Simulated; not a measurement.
Take a crystal in which Mg has been replaced by Sr on all its sites, with the cell rescaled by a rough guess (in some cases also distorted within its space group) and nothing relaxed:

```
Sr Tl
1.0
     3.97367    0.00000    0.00000
     0.00000    3.97367    0.00000
     0.00000    0.00000    3.97367
Sr Tl
1 1
Direct
  0.00000 0.00000 0.00000
  0.50000 0.50000 0.50000
```

All numbers below come from DFT PBEsol, scalar-relativistic, plane waves, PAW.

Settings: cutoff 420 eV, Γ-centred mesh 10×10×10 on the computed 2-atom cell, Gaussian smearing of 0.10 eV; no spin polarisation.

Task: What pressure does the cell carry?

Result: The pressure is 1.2 GPa (positive in compression), so the cell would expand.

Task: Is it a metal on this mesh?

Result: Yes, a band crosses the Fermi level.

Task: What is its energy against the elements in their standard states?

Result: -0.473 eV/atom at this unrelaxed geometry, with the elements in the same functional.

Spin-orbit coupling is left out, which matters for the bands of heavy elements.

Time and hardware: 3 timed runs behind this took 1.1 to 6.1 s of wall time each, on 1 to 4 threads (processor not recorded). Of these: PBEsol single point, 6.1 s on one thread. The program was a development build.
